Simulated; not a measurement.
Debugging a surface slab of SnO, space group Pmn2_1 (the DFT code, driven from Python).

The cells in order, each with its output:

```python
import dft as az
from ase import Atoms
from ase.build import surface
import numpy as np
```

```python
params = {
    "xc": "pbesol",
    "smearing": "methfessel_paxton",
    "width_ev": 0.05,
}

atoms = Atoms(
    ["Sn", "Sn", "O", "O"],
    scaled_positions=[
        [0.0, 0.231909, 0.513144],
        [0.5, 0.768091, 0.013144],
        [0.0, 0.89125, 0.736857],
        [0.5, 0.10875, 0.236857],
    ],
    cell=[
        [3.355005, 0.0, 0.0],
        [0.0, 5.674104, 0.0],
        [0.0, 0.0, 4.22197],
    ],
    pbc=False,
)
# the plane is named in the basis of this cell
slab = surface(atoms, (1, 0, 0), 3, vacuum=6.0)
slab.pbc = True

print(slab.get_chemical_formula(), "area {:.3f} A^2, cell height {:.2f} A".format(np.linalg.norm(np.cross(slab.cell[0], slab.cell[1])), slab.cell[2, 2]))
```

    O6Sn6 area 23.956 A^2, cell height 20.39 A

```python
def prepared(structure):
    return (
        az.Crystal.from_ase(structure).calculation()
        .functional(params["xc"])
        .basis(21 * az.Ha)
        .occupations(params["smearing"], width=params["width_ev"])
    )
```

```python
calculation = prepared(slab).kpoints(3, 3, 1).electric_field(axis=3, dipole_correction=True).potential().forces()
done = calculation.run(threads=1, backend="cpu")
rep = done.report
```

    RunWarning: efield: at this solve's end the planar-averaged density reaches 1.06e-5 e/Å³ inside the ramp window [0.9010, 0.0990] (bound 1e-5 e/Å³); the window's nearer edge stands 3.98 Å from this solve's nearest atom along the axis. Its work functions, free energy, forces, stress, dipole, levels and responses can be off, and this figure does not tell by how much. A short vacuum, a low `basis.ecutwfc` or `basis.ecutrho_ratio` and negative occupations (`scf.occupations.method`) can put density there. See the manual's quickstart, § The vacuum guard
    RunWarning: The output density's exchange-correlation potential varies sharply where the density is thin. Do not read a vacuum level from v_tot or v_xc, or from such a field of the output density. On a cell that repeats whose density bears no net charge and no dipole along the vacuum's axis use v_es (v_loc + v_h of the components); under efield.dipole_correction with no amplitude use v_es + v_field, which holds any external_charges[].barrier, or the levels of the report's work_function block, which leave it out; under a non-zero efield.amplitude the vacuum is tilted and has no level; on a cell that repeats and bears such a dipole with no correction it is tilted too, and efield.dipole_correction with no amplitude gives each side of its ramp a level where efield: is served; in a cell that repeats whose density bears a net charge (total_charge, or a fill off its count) it is curved and has none; of a slab under crystal.periodic whose density bears no net charge use v_es, which has a level on each side, short of where the two are joined; of another it falls or rises all the way out and has none; of a slab beside external_charges read slab_vacuum_level instead, which it has where they [...]

```python
rep["free_energy_ev"]
```

    -39060.31969623329

```python
print(f"slab free energy {rep['free_energy_ev']:.4f} eV, Fermi level {rep['fermi_energy_ev']:.3f} eV")
face = rep["work_function"]
print("work function (eV), upper and lower face:", *(round(face[k], 3) for k in ("phi_plus_ev", "phi_minus_ev") if face.get(k) is not None))
print(f"dipole {face['dipole_moment_e_ang']:+.4f} e A")
```

    slab free energy -39060.3197 eV, Fermi level 1.591 eV
    work function (eV), upper and lower face: 4.303 4.303
    dipole +0.0000 e A

```python
# two faces, so half the excess energy for each
bulk = prepared(atoms).kpoints(7, 4, 5).run(threads=1, backend="cpu").report
excess = rep["free_energy_ev"] - bulk["free_energy_ev"] * len(slab) / len(atoms)
area = np.linalg.norm(np.cross(slab.cell[0], slab.cell[1]))
print(f"mean surface energy {excess / (2 * area) * 16.02177:.3f} J/m^2 ({1000 * excess / (2 * area):.1f} meV/A^2)")
```

    Traceback (most recent call last):
      File "<cell 7>", line 2, in <module>
        bulk = prepared(atoms).kpoints(7, 4, 5).run(threads=1, backend="cpu").report
               ~~~~~~~~^^^^^^^
      File "<cell 3>", line 3, in prepared
        az.Crystal.from_ase(structure).calculation()
        ~~~~~~~~~~~~~~~~~~~^^^^^^^^^^^
      ...
    dft.errors.InputError: Crystal.from_ase: no vector repeats the structure: atoms.pbc = True reads a crystal, or a molecule with its images in a cell whose vacuum keeps them apart, and Crystal.molecule_from_ase the molecule alone  [crystal.periodic]

What is wrong, and how is it mended?

The fault: the ASE cell isn't periodic along all axes. The correction:

```diff
--- before
+++ after
@@
     ],
-    pbc=False,
+    pbc=True,
 )
```

Run as a notebook:

(earlier cells as before)

```python
params = {
    "xc": "pbesol",
    "smearing": "methfessel_paxton",
    "width_ev": 0.05,
}

atoms = Atoms(
    ["Sn", "Sn", "O", "O"],
    scaled_positions=[
        [0.0, 0.231909, 0.513144],
        [0.5, 0.768091, 0.013144],
        [0.0, 0.89125, 0.736857],
        [0.5, 0.10875, 0.236857],
    ],
    cell=[
        [3.355005, 0.0, 0.0],
        [0.0, 5.674104, 0.0],
        [0.0, 0.0, 4.22197],
    ],
    pbc=True,
)
# the plane is named in the basis of this cell
slab = surface(atoms, (1, 0, 0), 3, vacuum=6.0)
slab.pbc = True

print(slab.get_chemical_formula(), "area {:.3f} A^2, cell height {:.2f} A".format(np.linalg.norm(np.cross(slab.cell[0], slab.cell[1])), slab.cell[2, 2]))
```

    O6Sn6 area 23.956 A^2, cell height 20.39 A

```python
def prepared(structure):
    return (
        az.Crystal.from_ase(structure).calculation()
        .functional(params["xc"])
        .basis(21 * az.Ha)
        .occupations(params["smearing"], width=params["width_ev"])
    )
```

```python
calculation = prepared(slab).kpoints(3, 3, 1).electric_field(axis=3, dipole_correction=True).potential().forces()
done = calculation.run(threads=1, backend="cpu")
rep = done.report
```

    RunWarning: efield: at this solve's end the planar-averaged density reaches 1.06e-5 e/Å³ inside the ramp window [0.9010, 0.0990] (bound 1e-5 e/Å³); the window's nearer edge stands 3.98 Å from this solve's nearest atom along the axis. Its work functions, free energy, forces, stress, dipole, levels and responses can be [...]
    RunWarning: The output density's exchange-correlation potential varies sharply where the density is thin. Do not read a vacuum level from v_tot or v_xc, or from such a field of the output density. On a cell that repeats whose density bears no net charge and no dipole along the vacuum's axis use v_es (v_loc + v_h of [...]

```python
rep["free_energy_ev"]
```

    -39060.31969623329

```python
print(f"slab free energy {rep['free_energy_ev']:.4f} eV, Fermi level {rep['fermi_energy_ev']:.3f} eV")
face = rep["work_function"]
print("work function (eV), upper and lower face:", *(round(face[k], 3) for k in ("phi_plus_ev", "phi_minus_ev") if face.get(k) is not None))
print(f"dipole {face['dipole_moment_e_ang']:+.4f} e A")
```

    slab free energy -39060.3197 eV, Fermi level 1.591 eV
    work function (eV), upper and lower face: 4.303 4.303
    dipole +0.0000 e A

```python
# two faces, so half the excess energy for each
bulk = prepared(atoms).kpoints(7, 4, 5).run(threads=1, backend="cpu").report
excess = rep["free_energy_ev"] - bulk["free_energy_ev"] * len(slab) / len(atoms)
area = np.linalg.norm(np.cross(slab.cell[0], slab.cell[1]))
print(f"mean surface energy {excess / (2 * area) * 16.02177:.3f} J/m^2 ({1000 * excess / (2 * area):.1f} meV/A^2)")
```

    mean surface energy 0.917 J/m^2 (57.2 meV/A^2)

```python
print("z (A) and force along z (eV/A)")
for site, force in sorted(zip(done.lattice.sites, rep["forces_ev_ang"]), key=lambda pair: pair[0].position_ang[2]):
    print(f"{site.symbol:3s} {site.position_ang[2]:8.3f} {force[2]:9.4f}")
```

    z (A) and force along z (eV/A)
    Sn     6.000    0.5912
    O      6.000    0.8691
    Sn     7.678   -1.2236
    O      7.678    0.1314
    Sn     9.355    0.0997
    O      9.355    0.2661
    Sn    11.033   -0.0997
    O     11.033   -0.2661
    Sn    12.710    1.2236
    O     12.710   -0.1314
    Sn    14.388   -0.5912
    O     14.388   -0.8691

Total energies depend on the potentials; only differences at equal settings carry meaning. A total without «per atom» is that of the cell as typed. The density doesn't vanish in the vacuum (a short gap or a low cutoff), which blurs the vacuum level. An absolute Fermi energy rests on an arbitrary zero of the periodic potential and has no direct meaning. In a crystal with a gap the Fermi level's place inside it depends on smearing and mesh. In a slab with a gap the Fermi level, and so this work function, hangs on the smearing. The structure comes from a database of computed cells and needn't be a stable or known phase. Warnings are shown shortened and without file and line. The slab is thin and cut from the structure as given; a cut can leave two unlike or polar faces, and the surface energy is then their mean. Miller indices refer to the vectors of the cell as typed, and the lattice isn't relaxed for this functional, so relaxation and surface energy can hold strain. Hardware and time: 36 s on 1 thread of Intel(R) Xeon(R) Platinum 8223CL CPU @ 3.00GHz (Skylake/Cascade Lake) (shared host), peak memory 0.97 GiB.

(Lines on the test bed's own set-up are left out of the output.)
